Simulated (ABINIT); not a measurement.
**ZrS2 in ABINIT: the effect of target pressure**

ZrS2:

```
Zr S
1.0
     3.69138    0.00000    0.00000
    -1.84569    3.19683    0.00000
     0.00000    0.00000    6.04108
Zr S
1 2
Direct
  0.00000 0.00000 0.00000
  0.33333 0.66667 0.23791
  0.66667 0.33333 0.76209
```

The cell is a database's computed one.

Alike in all runs:

```yaml
Program: ABINIT 10.8.3 (patched build)
Task: relaxation of cell and atoms
Functional: PBE
Potentials_or_basis: JTH PAW PBE v2.0
Cutoff: 544 eV
k_mesh: 8 × 8 × 5
Occupations: fermi-dirac, width 0.05 eV
Spin: no spin polarisation
```

Each run relaxes the cell or the atoms first.

```tsv
target pressure	relaxed volume (Å³/atom)	gap on the mesh (eV)
5 GPa	?	?
10 GPa	19.42	0.12
20 GPa	17.61	none
```

Question: What does the run with target pressure 5 GPa give?

Answer: Relaxed volume 20.89 Å³/atom; gap on the mesh 0.49 eV.

Caveats: this functional lacks dispersion, which binds the layers, so the pressure and a relaxed spacing across them are unreliable; an odd mesh through Γ misses points on the zone boundary, where band edges often lie (some runs); the volume moved by over 15 % (some runs).

A gap of «none» marks a metal or a gap under the smearing width.

Cost: 3 timed runs behind this (PBE cell relaxation; inputs of 3 atoms) took 9 to 9.9 min of wall time each, on one thread of Arm Neoverse V1. Launch command: `abinit run.abi > log 2>&1`. The hosts were shared, so the times are rough.
